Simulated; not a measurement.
**ZnSnP2 (P-4m2) under strain**

ZnSnP2 (P-4m2) from a database of computed structures, relaxed with r2SCAN. It is tetragonal, P-4m2 (No. 115); conventional cell a = 4.005 Å, c = 5.630 Å, 22.58 Å³ an atom. Zn is surrounded by 4 P at 2.38 Å; Sn is surrounded by 4 P at 2.52 Å; P is surrounded by 2 Zn at 2.38 Å and 2 Sn at 2.52 Å.

The axes x, y and z are those of this cell:
```
CELL_PARAMETERS angstrom
4.00522 0.00000 0.00000
0.00000 4.00522 0.00000
0.00000 0.00000 5.62996
ATOMIC_POSITIONS crystal
Zn 0.00000 0.00000 0.00000
Sn 0.50000 0.50000 0.50000
P 0.00000 0.50000 0.22692
P 0.50000 0.00000 0.77308
```

Unstrained: With PBE the valence top lies at Γ and the conduction bottom at R, 0.562 eV higher; the smallest vertical gap, at Γ, is 0.569 eV. Least and direct gap differ so little that the kind isn't settled. A second conduction valley, at Γ, lies only 7 meV higher, so their order isn't settled. With r2SCAN the valence top lies at Γ and the conduction bottom at R, 0.859 eV higher; the smallest vertical gap, at Γ, is 0.926 eV. HSE06 gives an indirect gap of 1.313 eV, from Γ to R; the least direct gap is 1.372 eV at Γ. Meshes: PBE 6×6×4, r2SCAN 6×6×4, HSE06 4×4×4. Strains are changes of length per length. After each strain the atoms were relaxed again with r2SCAN within the symmetry that the strain leaves, so tilts or polar shifts that break it weren't tested; points keep the names that they have in the unstrained zone. The values are computed, spin-unpolarised, and not measurements.

Changes of the least gap in eV (an overlap counts as a negative gap):

| strain | volume change (%) | space group | PBE | r2SCAN | HSE06 | energy rise, r2SCAN (meV/atom) |
| --- | --- | --- | --- | --- | --- | --- |
| epitaxial -0.59 % in the xy plane, free normal strain +0.57 % | -0.6 | P-4m2 | +0.011 | +0.013 | +0.014 | 0.6 |
| uniaxial +4.23 % along x | +4.2 | Pmm2 | -0.422 | -0.461 | -0.470 | 16.9 |
| isotropic +5.19 % on every length | +16.4 | P-4m2 | -0.565 | -0.628 | -0.680 | 106.8 |
| isotropic -5.13 % on every length | -14.6 | P-4m2 | +0.241 | +0.179 | +0.178 | 149.4 |

Epitaxial -0.59 % in the xy plane, free normal strain +0.57 %. HSE06: the gap goes from 1.313 to 1.327 eV (+0.014 eV); with r2SCAN the top three valence levels at Γ, grouped 2+1 from the top over 86 meV, become 2+1 over 138 meV. Stress change with r2SCAN, compression positive: xx +0.71, yy +0.71, zz +0.01 GPa.

Uniaxial +4.23 % along x, other directions held. HSE06: the gap goes from 1.313 to 0.843 eV (-0.470 eV); with r2SCAN the top three valence levels at Γ, grouped 2+1 from the top over 86 meV, become 1+1+1 over 251 meV. Stress change with r2SCAN, compression positive: xx -5.43, yy -0.95, zz -2.06 GPa.

Isotropic +5.19 % on every length. HSE06: the gap goes from 1.313 to 0.633 eV (-0.680 eV); it turns from indirect (Γ → R) to direct (Γ); with r2SCAN the top three valence levels at Γ, grouped 2+1 from the top over 86 meV, become 2+1 over 130 meV. Stress change with r2SCAN, compression positive: xx -8.07, yy -8.07, zz -7.89 GPa.

Isotropic -5.13 % on every length. HSE06: the gap goes from 1.313 to 1.491 eV (+0.178 eV); the edges move from Γ → R to Γ → M; with r2SCAN the top three valence levels at Γ, grouped 2+1 from the top over 86 meV, become 2+1 over 22 meV. Stress change with r2SCAN, compression positive: xx +16.86, yy +16.86, zz +16.58 GPa.

No spin-orbit coupling is included; it can move band edges with weight on the heavy atoms by tenths of an eV.

The meshes of the hybrids are coarse, so their gaps aren't converged to the digits shown.

The splittings at Γ are without spin-orbit coupling, which regroups them where it is of like size or larger.

Wall time of the runs with 4 atoms in the input: PBE single point (5 runs), 1.4 to 2.4 s each; r2SCAN single point (5 runs), 3.4 to 5.2 s each; HSE06 single point (5 runs), 31 to 46 s each. They ran on 4 threads of Intel Xeon Platinum 8488C (Sapphire Rapids). Launch command: `dft run input.yaml --threads 4 --pin off --max-ram 5529MiB --backend cpu --events-out ev --progress --plain --runs-dir out`. The times give a sense of scale, and aren't a controlled comparison. The hosts were shared with other jobs. The program was a development build.
